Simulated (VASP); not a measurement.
The system is Zr.

```
Zr
1.0
    -1.81000    1.81000    1.81000
     1.81000   -1.81000    1.81000
     1.81000    1.81000   -1.81000
Zr
1
Direct
  0.00000 0.00000 0.00000
```

This isn't the form of Zr at room conditions, which is hcp.

* Program: VASP 6.6.1
* Task: relaxation of cell and atoms
* Functional: PBE
* Potentials or basis: VASP PAW PBE potentials, release 64 (Zr_sv)
* Cutoff: 600 eV
* k mesh: 10 × 10 × 10
* Occupations: fermi-dirac, width 0.05 eV
* Spin: no spin polarisation

At the start: pressure -3.3 GPa; volume 23.72 Å³/atom.

Problem. How do energy, volume and symmetry change on relaxing?

Solution. Over 3 steps the energy falls by 10.5 meV/atom and the volume is 22.74 Å³/atom (-4.1 %); space group Im-3m (No. 229, to 0.05 Å).

Step by step:
```
step  energy change (eV)  largest force (eV/Å)  pressure (GPa)  volume (Å³)
   1              0.0000                0.0000           -3.32        23.72
   2             -0.0049                0.0000            2.74        22.07
   3             -0.0105                0.0000            0.00        22.74
```

Final structure:
```yaml
crystal:
  lattice:
    - [-1.78487, 1.78487, 1.78487]
    - [1.78487, -1.78487, 1.78487]
    - [1.78487, 1.78487, -1.78487]
  atoms:
    - { symbol: Zr, position: [0.00000, 0.00000, 0.00000] }
```

The PBE cell relaxation behind this took 30 s of wall time on one MPI rank of Intel Xeon 6975P-C (Granite Rapids). Launch command: `mpirun -np 1 vasp_std > vasp.out`. The host was shared, so the time is rough.
